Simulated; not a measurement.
The system is HgS.

```
Hg S
1.0
     0.00000    2.79076    2.79076
     2.79076    0.00000    2.79076
     2.79076    2.79076    0.00000
Hg S
1 1
Direct
  0.00000 0.00000 0.00000
  0.50000 0.50000 0.50000
```

Measurements of this composition are mostly on another form, of space group No. 152.

Base run:

| Item | Value |
| --- | --- |
| Program | unnamed code |
| Functional | PBEsol |
| Potentials or basis | all-electron PAW datasets made for the crystal |
| Cutoff | 260 eV (chosen from the basis error) |
| k mesh | 6 × 6 × 6 |
| Occupations | fermi-dirac, width 0.05 eV |
| Spin | no spin polarisation |

Its results: band gap on the k mesh none (metal or under the smearing width); pressure -4.6 GPa.

Question: The run is repeated on the same cell with these changes: functional from PBEsol to HSE06; cutoff from 260 eV (chosen from the basis error) to 290 eV (chosen from the basis error). What comes out?

Answer: Band gap on the k mesh none (metal or under the smearing width); pressure -2.6 GPa.

Caveats: the k mesh is thin for a metal, which can move the energy by tens of meV per atom.

The runs don't all hold the same shells in valence.

Wall times with 2 atoms in the input: PBEsol single point, 2.7 s; HSE06 single point, 96 s. They ran on 2 threads of Arm Neoverse V2. The times give a sense of scale, and aren't a controlled comparison. The hosts were shared, so the times are rough. The program was a development build.
